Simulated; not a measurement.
Geometry optimisation: input, command and trajectory.

```yaml
crystal:
  lattice:
    - [3.1060030718, 0.0, 0.0]
    - [-1.5530015359, 2.6898775645, 0.0]
    - [0.0, 0.0, 5.0608403648]
  atoms:
    - { symbol: Ta, position: [0.3333333333, 0.6666666667, 0.2523753209] }
    - { symbol: Ta, position: [0.6666666667, 0.3333333333, 0.7476246791] }
    - { symbol: C, position: [0.0, 0.0, 0.0] }
basis:
  ecutwfc: 420
kpoints:
  mp_grid: { grid: [15, 15, 8] }
hamiltonian:
  xc: pbe
scf:
  occupations: { method: gaussian, width: 0.1 }
output:
  forces: true
  stress: true
  eigenvalues: true
relax:
  adjacent_minimum: "off"
  f_tol: 0.008
  max_steps: 40
  cell: { stress_tol: 0.015, fix: [c, angles] }
```

```bash
dft run input.yaml --threads 1 --pin off --max-ram 1331MiB --backend cpu --events-out ev --progress --plain --runs-dir out
```

The calculation used DFT PBE, scalar-relativistic, plane waves, PAW.

Of 6 frames 5 are shown, positions in Å and forces in eV/Å; the SCF threshold varies from step to step. Steps run on the plane waves of an earlier cell, with a Pulay correction in the pressure. The basis is chosen afresh for the last frame, the zero of the energies, and at times for earlier ones too; energy and pressure step there, also at an unchanged geometry. The mark taken_back stands on steps that the optimiser undid.

```xyz
3
Lattice="3.1060 0.0000 0.0000 -1.5530 2.6899 0.0000 0.0000 0.0000 5.0608" Properties=species:S:1:pos:R:3:forces:R:3 pbc="T T T" step=1 free_energy_over_end_meV_per_atom=0.10 pressure_GPa=-2.53
Ta    0.0000    1.7933    1.2772    0.0000    0.0000   -0.0752
Ta    1.5530    0.8966    3.7836    0.0000    0.0000    0.0752
C     0.0000    0.0000    0.0000    0.0000    0.0000    0.0000
3
Lattice="3.1206 0.0000 0.0000 -1.5603 2.7025 0.0000 0.0000 0.0000 5.0608" Properties=species:S:1:pos:R:3:forces:R:3 pbc="T T T" step=2 free_energy_over_end_meV_per_atom=1.69 pressure_GPa=-4.08 taken_back
Ta    0.0000    1.8017    1.2636    0.0000    0.0000    0.2420
Ta    1.5603    0.9008    3.7972    0.0000    0.0000   -0.2420
C     0.0000    0.0000    0.0000    0.0000    0.0000    0.0000
3
Lattice="3.1081 0.0000 0.0000 -1.5540 2.6917 0.0000 0.0000 0.0000 5.0608" Properties=species:S:1:pos:R:3:forces:R:3 pbc="T T T" step=3 free_energy_over_end_meV_per_atom=0.02 pressure_GPa=-2.68
Ta    0.0000    1.7945    1.2739    0.0000    0.0000    0.0116
Ta    1.5540    0.8972    3.7869    0.0000    0.0000   -0.0116
C     0.0000    0.0000    0.0000    0.0000    0.0000    0.0000
3
Lattice="3.1087 0.0000 0.0000 -1.5543 2.6922 0.0000 0.0000 0.0000 5.0608" Properties=species:S:1:pos:R:3:forces:R:3 pbc="T T T" step=4 free_energy_over_end_meV_per_atom=0.03 pressure_GPa=-2.80
Ta    0.0000    1.7948    1.2743    0.0000    0.0000   -0.0029
Ta    1.5543    0.8974    3.7865    0.0000    0.0000    0.0029
C     0.0000    0.0000    0.0000    0.0000    0.0000    0.0000
3
Lattice="3.1084 0.0000 0.0000 -1.5542 2.6920 0.0000 0.0000 0.0000 5.0608" Properties=species:S:1:pos:R:3:forces:R:3 pbc="T T T" step=6 free_energy_over_end_meV_per_atom=0.00 pressure_GPa=-2.75
Ta    0.0000    1.7947    1.2743    0.0000    0.0000   -0.0001
Ta    1.5542    0.8973    3.7866    0.0000    0.0000    0.0001
C     0.0000    0.0000    0.0000    0.0000    0.0000    0.0000
```

Spin–orbit coupling is left out, which can shift energies with elements as heavy as these.

The PBE cell relaxation behind this (3 atoms in its input) needed 87 s of wall time on one thread (processor not recorded). The program was a development build.
